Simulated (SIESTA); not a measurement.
## CrSBr in SIESTA: the effect of functional

CrSBr:

```
CELL_PARAMETERS angstrom
3.54046 0.00000 0.00000
0.00000 4.75547 0.00000
0.00000 0.00000 8.39404
ATOMIC_POSITIONS crystal
Br 0.50000 0.50000 0.33404
Br 0.00000 0.00000 0.66596
Cr 0.00000 0.50000 0.12126
Cr 0.50000 0.00000 0.87874
S 0.00000 0.00000 0.07050
S 0.50000 0.50000 0.92950
```

The cell is a database's computed one.

Alike in all runs:

```yaml
Program: SIESTA 5.4.2
Task: band structure
Basis: DZP (energy shift 0.003 Ry; two zetas on semicore shells)
Grid_cutoff: 800 Ry
Energy_shift: 0.003 Ry
k_mesh: 8 × 6 × 3
Occupations: fermi-dirac, width 0.05 eV
Spin: collinear spin, ferromagnetic start
Starting_moments: "[0.0, 0.0, 3.0, 3.0, 0.0, 0.0] μB"
```

| functional | potentials or basis | gap on the mesh (eV) | pressure (GPa) | largest force (eV/Å) |
| --- | --- | --- | --- | --- |
| PBEsol | PseudoDojo 0.4 standard (PBEsol files) | 0.21 | -2.7 | 0.25 |
| LDA | PseudoDojo 0.4 standard (LDA files) | 0.10 | -5.1 | 0.40 |
| AM05 | PseudoDojo 0.4 standard (PBEsol files) | 0.12 | -2.4 | 0.31 |
| BLYP | PseudoDojo 0.4 standard (PBE files) | ? | ? | ? |
| vdW-DF-cx | PseudoDojo 0.4 standard (PBE files) | 0.25 | -1.8 | 0.11 |

What does the run with functional BLYP give?

gap on the mesh 0.39 eV; pressure 4.0 GPa; largest force 0.44 eV/Å.

Caveats: the basis of atomic orbitals isn't converged, which shifts pressures, moduli and gaps; only a ferromagnetic start was run, and an antiferromagnetic order may lie lower in energy; the potentials were made for another functional, which shifts forces and pressure (some runs).

A k mesh can miss the band edges.

Wall time of the runs with 6 atoms in the input: BLYP band structure, 2 min; AM05 band structure, 2.3 min; vdW-DF-cx band structure, 3.5 min; LDA band structure, 6 min; PBEsol band structure, 7.1 min. They ran on one thread of AMD EPYC 9R45 (Zen 5) or Intel Xeon Platinum 8375C (Ice Lake). Launch command of the longest: `siesta CrSBr.fdf > CrSBr.out 2>&1`. This isn't a like-for-like benchmark. The hosts were shared with other jobs, which can slow a run.
